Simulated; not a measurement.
The system is HfBe2.

```
CELL_PARAMETERS angstrom
3.77950 0.00000 0.00000
-1.88975 3.27314 0.00000
0.00000 0.00000 3.16996
ATOMIC_POSITIONS crystal
Hf 0.00000 0.00000 0.00000
Be 0.66667 0.33333 0.50000
Be 0.33333 0.66667 0.50000
```

The cell comes from a database or a generator and needn't be the stable form of this composition.

```yaml
Program: an electronic-structure code
Task: single point
Functional: PBE
Potentials_or_basis: built-in PAW
Cutoff: "420 eV (not typed: the program's choice for these potentials)"
k_mesh: 8 × 8 × 8
Occupations: fermi-dirac, width 0.05 eV
Spin: no spin polarisation
```

On this cell: pressure 0.6 GPa; largest force under 0.003 eV/Å; band gap on the k mesh none (metal or under the smearing width).

The same run follows on a disturbed copy (atoms moved at random, drawn with an rms of 0.05 Å):

```
CELL_PARAMETERS angstrom
3.77950 0.00000 0.00000
-1.88975 3.27314 0.00000
0.00000 0.00000 3.16996
ATOMIC_POSITIONS crystal
Hf 0.99885 0.98827 0.99568
Be 0.65217 0.33146 0.49347
Be 0.32917 0.67454 0.49961
```

What changes?

The energy (extrapolated to zero smearing) moves by +10.0 meV/atom; pressure 0.8 GPa; largest force 0.648 eV/Å; band gap on the k mesh none (metal or under the smearing width).

Forces on the atoms (eV/Å):
```
Hf  -0.513  0.397  0.021
Be   0.357  0.003  0.056
Be   0.155 -0.400 -0.077
```

Stress tensor (GPa, compression positive):
```
 1.03  0.18 -0.02
 0.18  0.66  0.02
-0.02  0.02  0.70
```

Run times: of two timed runs behind this (PBE single point; inputs of 3 atoms), the shorter took 2.3 s of wall time and the longer 12 s, on one thread of Intel Xeon at 2.3 GHz. Launch command: `dft run input.yaml --threads 1 --pin off --max-ram 3584MiB --backend cpu --events-out ev --progress --plain --runs-dir out`. The hosts were shared, so the times are rough. The program was a development build.
